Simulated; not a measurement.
# Trial inputs on CrN

All trials start from this input:

```yaml
crystal:
  lattice:
    - [0.0, 2.0954275524, 2.0954275524]
    - [2.0954275524, 0.0, 2.0954275524]
    - [2.0954275524, 2.0954275524, 0.0]
  atoms:
    - { symbol: Cr, position: [0.0, 0.0, 0.0], spin: 3.0 }
    - { symbol: "N", position: [0.5, 0.5, 0.5] }
basis:
  ecutwfc: 420
kpoints:
  mp_grid: { grid: [6, 6, 6] }
hamiltonian:
  xc: pbe
scf:
  occupations: { method: gaussian, width: 0.1 }
  lower_state_search: "off"
output:
  forces: true
  stress: true
  eigenvalues: true
  populations: true
magnetization:
  spin_polarized: true
```

Command:

```bash
dft run input.yaml --threads 1 --pin off --max-ram 1331MiB --backend cpu --events-out ev --progress --plain --runs-dir out
```

The run converges in 13 SCF iterations on 16 irreducible k-points: pressure -6.11 GPa, no gap, cell moment 2.62 μB.

These settings were drawn at random to show what each does; none of the numbers is a converged property of the crystal. Each trial's input is given as a difference from the reference's; energies are extrapolated to zero smearing where there is one, and pressure is positive in compression. Charged cells sit in a uniform background, and their pressures hang on that convention.

Question: Trial 1:

```diff
 crystal:
   atoms:
-    - { symbol: Cr, position: [0.0, 0.0, 0.0], spin: 3.0 }
+    - { symbol: Cr, position: [0.0, 0.0, 0.0], spin: 2.47 }
+total_charge: -1
-basis:
-  ecutwfc: 420
+basis: {}
 hamiltonian:
+  hubbard: { sites: [{ species: Cr, l: d, u_eff: 9.1 }] }
 output:
-  eigenvalues: true
+  eigenvalues: false
```

What does the program give?

Answer: The run converges in 11 SCF iterations on 16 irreducible k-points: pressure 26.97 GPa (with the neutralising background of the charged cell), cell moment 4.00 μB. It warns that the count of filled bands differs between k-points. Under a U the state reached may not be the lowest.

Question: Trial 2:

```diff
 crystal:
   atoms:
-    - { symbol: Cr, position: [0.0, 0.0, 0.0], spin: 3.0 }
+    - { symbol: Cr, position: [0.0, 0.0, 0.0], spin: 2.47 }
 basis:
-  ecutwfc: 420
+  ecutwfc: 620
```

What happens?

Answer: The run converges in 18 SCF iterations on 16 irreducible k-points: energy 4.20 meV per atom below the reference, pressure -6.19 GPa, no gap, cell moment 2.62 μB.

Question: Trial 3 (volume scaled):

```diff
 crystal:
   lattice:
-    - [0.0, 2.0954275524, 2.0954275524]
-    - [2.0954275524, 0.0, 2.0954275524]
-    - [2.0954275524, 2.0954275524, 0.0]
+    - [0.0, 2.1696031847, 2.1696031847]
+    - [2.1696031847, 0.0, 2.1696031847]
+    - [2.1696031847, 2.1696031847, 0.0]
   atoms:
-    - { symbol: Cr, position: [0.0, 0.0, 0.0], spin: 3.0 }
+    - { symbol: Cr, position: [0.0, 0.0, 0.0], spin: 2.47 }
 kpoints:
-  mp_grid: { grid: [6, 6, 6] }
+  mp_grid: { grid: [2, 2, 2], shift: [0.25, 0.25, 0.25] }
```

How does this run end?

Answer: The run converges in 13 SCF iterations on 4 irreducible k-points: energy 187 meV per atom above the reference, pressure -29.77 GPa, no gap, cell moment 2.25 μB. It warns that the mesh lowers the symmetry.

Question: Trial 4:

```diff
 crystal:
   atoms:
-    - { symbol: Cr, position: [0.0, 0.0, 0.0], spin: 3.0 }
+    - { symbol: Cr, position: [0.0, 0.0, 0.0], spin: 2.47 }
 hamiltonian:
+  dispersion: none
```

How does this run end?

Answer: The run converges in 17 SCF iterations on 16 irreducible k-points: pressure -6.11 GPa, no gap, cell moment 2.62 μB.

Question: Trial 5:

```diff
 crystal:
   atoms:
-    - { symbol: Cr, position: [0.0, 0.0, 0.0], spin: 3.0 }
+    - { symbol: Cr, position: [0.0, 0.0, 0.0], spin: 1.0 }
 basis:
-  ecutwfc: 420
+  ecutwfc: "36 Ry"
 kpoints:
-  mp_grid: { grid: [6, 6, 6] }
+  mp_grid: { grid: [2, 2, 2] }
 hamiltonian:
-  xc: pbe
+  xc: pw92
 scf:
+  mixing: { algorithm: msr1, beta: 0.04, preconditioner: ldos }
+  initial_density: { chi_scale: 0, normalization: atom }
+  max_iter: 99
 output:
+  optics: { e_range: [0, 10], sigma: 0.2 }
```

How does this run end?

Answer: The run converges in 27 SCF iterations on 3 irreducible k-points: pressure -36.59 GPa, no gap, cell moment 1.50 μB. It warns that optics were asked on partly filled bands.

Question: Trial 6:

```diff
 crystal:
   atoms:
-    - { symbol: Cr, position: [0.0, 0.0, 0.0], spin: 3.0 }
+    - { symbol: Cr, position: [0.0, 0.0, 0.0], spin: 2.47 }
 kpoints:
-  mp_grid: { grid: [6, 6, 6] }
+  mp_grid: { grid: [4, 7, 6] }
 scf:
-  occupations: { method: gaussian, width: 0.1 }
+  occupations: { method: fermi_dirac, width: 0.2 }
```

What does the program give?

Answer: The run converges in 14 SCF iterations on 86 irreducible k-points: energy 8.86 meV per atom below the reference, pressure -8.34 GPa, no gap, cell moment 2.44 μB. It warns that the mesh lowers the symmetry.

Cost: 7 timed runs behind this (inputs of 2 atoms) took 1.8 to 17 s of wall time each (median 4.4 s), on one thread (processor not recorded). Of these: PBE single point (5 runs), 1.8 to 12 s each; PBE+U single point, 4.4 s. This isn't a like-for-like benchmark. The program was a development build.
